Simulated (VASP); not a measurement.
The system is ScS.

```
CELL_PARAMETERS angstrom
0.00000 2.58300 2.58300
2.58300 0.00000 2.58300
2.58300 2.58300 0.00000
ATOMIC_POSITIONS crystal
Sc 0.50000 0.50000 0.50000
S 0.00000 0.00000 0.00000
```

- Program: VASP 6.6.1
- Task: relaxation of cell and atoms
- Functional: BLYP
- Potentials or basis: VASP PAW PBE potentials, release 64 (Sc_sv, S)
- Cutoff: 600 eV
- k mesh: 9 × 9 × 9
- Occupations: fermi-dirac, width 0.05 eV
- Spin: no spin polarisation

At the start: pressure 8.6 GPa; volume 17.23 Å³/atom.

Q: Where does the relaxation end?

A: Over 3 steps the energy falls by 36.8 meV/atom and the volume is 18.70 Å³/atom (+8.5 %); space group Fm-3m (No. 225, to 0.05 Å).

The path:
```
step  energy change (eV)  largest force (eV/Å)  pressure (GPa)  volume (Å³)
   1              0.0000                0.0000            8.64        34.47
   2             -0.0488                0.0000           -3.98        39.31
   3             -0.0736                0.0000           -0.01        37.40
```

Final structure:
```xyz
2
Lattice="0.0000 2.6544 2.6544 2.6544 0.0000 2.6544 2.6544 2.6544 0.0000" Properties=species:S:1:pos:R:3 pbc="T T T"
Sc    2.6544    2.6544    2.6544
S     0.0000    0.0000    0.0000
```

Caveat: the PAW data sets were made with another functional, which shifts forces and pressure a little.

The BLYP cell relaxation behind this (2 atoms in its input) needed 39 s (wall time) on one MPI rank of Intel Xeon 6975P-C (Granite Rapids). Command: `mpirun -np 1 vasp_std > vasp.out`. The host was shared, so the time is rough.
